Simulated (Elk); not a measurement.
## PdRh: levels along high-symmetry lines

```
Pd Rh
1.0
     1.37921    0.79629    4.49525
    -1.37921    0.79629    4.49525
     0.00000   -1.59258    4.49525
Pd Rh
1 1
Direct
  0.00000 0.00000 0.00000
  0.50000 0.50000 0.50000
```

Atom numbers follow the list: Pd1, Rh2.

The conventional cell has a = 2.758 Å, b = 2.758 Å, c = 13.486 Å, α = 90.00°, β = 90.00°, γ = 120.00°. Around Pd (atom 1) lie 6 Rh at 2.75 Å and 6 Pd at 2.76 Å. Rh (atom 2) has 6 Pd at 2.75 Å and 6 Rh at 2.76 Å as nearest neighbours.

Structure from Materials Project entry mp-1219925 (possibly hypothetical), not relaxed further.

Spin polarisation is left out, and whether a magnetic state lies lower isn't shown here.

All numbers below come from Elk 11.2.3 with local patches, DFT, PBE, all-electron APW+lo, Dirac cores, scalar-relativistic bands.

Sampling and basis: a Γ-centred 14×14×14 k mesh, Fermi–Dirac smearing of 0.0544 eV, R·Kmax = 8 on the mean sphere radius, lmax = 10, no spin polarisation; no run of a second program bears this one out, and levels, gaps and moments can depend on Elk's basis and start.

Points in fractions of the reciprocal vectors of this cell: Γ (0, 0, 0), T (0.5, 0.5, 0.5), H2 (0.812, 0.188, 0.5), H0 (0.5, -0.188, 0.188), L (0.5, 0, 0), S0 (0.344, -0.344, 0), S2 (0.656, 0, 0.344), F (0.5, 0, 0.5). The path joins them by straight lines in the order Γ–T–H2–H0–L–Γ–S0–S2–F; legs that retrace an earlier one aren't tabulated. Energies are in eV from the Fermi level.

(1) Metal or insulator at this level of theory?

(2) Tabulate bands 14 to 21, counted from the lowest band of the run, along the path.

## Answers

(1) No gap opens: metallic or semimetallic.

(2) 
| k (1/Å) | point | band 14 | band 15 | band 16 | band 17 | band 18 | band 19 | band 20 | band 21 |
| --- | --- | --- | --- | --- | --- | --- | --- | --- | --- |
| 0.00 | Γ | -2.79 | -2.79 | -1.15 | -1.15 | 0.27 | 0.27 | 0.85 | 7.56 |
| 0.17 |  | -2.73 | -2.73 | -1.19 | -1.19 | 0.18 | 0.18 | 0.25 | 8.35 |
| 0.35 |  | -2.57 | -2.57 | -1.29 | -1.29 | -0.97 | -0.09 | -0.09 | 10.16 |
| 0.52 |  | -2.38 | -2.38 | -2.14 | -1.39 | -1.39 | -0.39 | -0.39 | 12.37 |
| 0.70 | T | -2.71 | -2.29 | -2.29 | -1.42 | -1.42 | -0.53 | -0.53 | 14.45 |
| 0.90 |  | -2.65 | -2.33 | -2.15 | -1.53 | -1.26 | -0.43 | -0.31 | 14.60 |
| 1.11 |  | -2.51 | -2.26 | -1.70 | -1.65 | -1.09 | -0.06 | 0.15 | 15.00 |
| 1.31 |  | -2.75 | -1.77 | -1.51 | -1.12 | -0.87 | 0.49 | 0.67 | 14.90 |
| 1.51 |  | -2.68 | -1.79 | -1.17 | -0.64 | 0.05 | 1.27 | 1.36 | 12.69 |
| 1.72 |  | -2.30 | -1.79 | -1.28 | -0.06 | 0.51 | 2.59 | 2.76 | 10.47 |
| 1.92 |  | -2.17 | -1.65 | -1.31 | -0.01 | 0.46 | 4.45 | 4.76 | 8.61 |
| 2.12 | H2 | -2.43 | -1.46 | -1.31 | -0.20 | 0.19 | 6.22 | 6.46 | 7.62 |
| 2.29 |  | -2.45 | -1.51 | -1.20 | -0.29 | 0.15 | 6.10 | 6.55 | 7.66 |
| 2.45 |  | -2.45 | -1.51 | -1.20 | -0.29 | 0.15 | 6.10 | 6.55 | 7.66 |
| 2.62 | H0 | -2.43 | -1.46 | -1.31 | -0.20 | 0.19 | 6.22 | 6.46 | 7.62 |
| 2.83 |  | -3.02 | -1.41 | -1.25 | -0.29 | -0.04 | 5.68 | 5.76 | 9.46 |
| 3.04 |  | -3.26 | -1.44 | -1.07 | -0.19 | -0.08 | 4.74 | 4.93 | 9.98 |
| 3.26 |  | -2.67 | -1.57 | -1.09 | -0.23 | 0.41 | 3.92 | 4.30 | 9.30 |
| 3.47 | L | -2.12 | -1.94 | -1.16 | -0.18 | 0.73 | 3.52 | 4.05 | 9.05 |
| 3.66 |  | -2.22 | -1.97 | -1.14 | -0.28 | 0.57 | 1.74 | 6.01 | 7.82 |
| 3.85 |  | -2.47 | -2.06 | -1.23 | -0.41 | 0.14 | 0.16 | 6.36 | 8.58 |
| 4.04 |  | -2.44 | -2.19 | -1.61 | -0.98 | -0.40 | -0.26 | 5.51 | 8.91 |
| 4.23 |  | -2.40 | -2.22 | -2.09 | -1.49 | -0.77 | -0.11 | 4.51 | 8.11 |
| 4.42 |  | -2.58 | -2.47 | -1.70 | -1.32 | -1.01 | 0.08 | 3.25 | 7.70 |
| 4.62 |  | -2.77 | -2.70 | -1.27 | -1.12 | -0.60 | 0.22 | 1.90 | 7.58 |
| 4.81 | Γ | -2.79 | -2.79 | -1.15 | -1.15 | 0.27 | 0.27 | 0.85 | 7.56 |
| 5.03 |  | -2.75 | -2.67 | -1.30 | -1.13 | -0.78 | 0.23 | 2.17 | 7.54 |
| 5.25 |  | -2.53 | -2.33 | -2.00 | -1.39 | -0.93 | 0.15 | 3.91 | 7.53 |
| 5.48 |  | -2.56 | -2.18 | -1.73 | -1.68 | -0.32 | 0.09 | 5.77 | 7.66 |
| 5.70 |  | -2.82 | -1.85 | -1.72 | -1.28 | 0.18 | 0.87 | 7.64 | 8.16 |
| 5.93 |  | -3.15 | -1.83 | -1.25 | -1.17 | 0.47 | 2.38 | 8.92 | 8.95 |
| 6.15 |  | -3.06 | -1.60 | -1.24 | -0.70 | 0.33 | 4.30 | 7.92 | 8.26 |
| 6.37 | S0 | -2.44 | -1.52 | -1.17 | -0.32 | 0.14 | 6.07 | 6.54 | 7.66 |
| 6.53 |  | -2.56 | -1.44 | -1.29 | -0.28 | 0.11 | 6.22 | 6.37 | 7.88 |
| 6.69 |  | -2.56 | -1.44 | -1.29 | -0.28 | 0.11 | 6.22 | 6.37 | 7.88 |
| 6.85 | S2 | -2.44 | -1.52 | -1.17 | -0.32 | 0.14 | 6.07 | 6.54 | 7.66 |
| 7.02 |  | -2.02 | -1.72 | -0.73 | -0.16 | 0.28 | 4.58 | 6.85 | 7.50 |
| 7.20 |  | -1.68 | -0.84 | -0.28 | -0.04 | 0.46 | 3.15 | 5.24 | 7.48 |
| 7.38 |  | -0.80 | 0.03 | 0.05 | 0.11 | 0.59 | 1.83 | 3.87 | 7.50 |
| 7.56 | F | -0.22 | 0.05 | 0.31 | 0.63 | 0.79 | 0.83 | 3.19 | 7.52 |

Timing: the Elk run behind this (2 atoms in its input) took 4.2 min of wall time on one thread (processor not recorded).
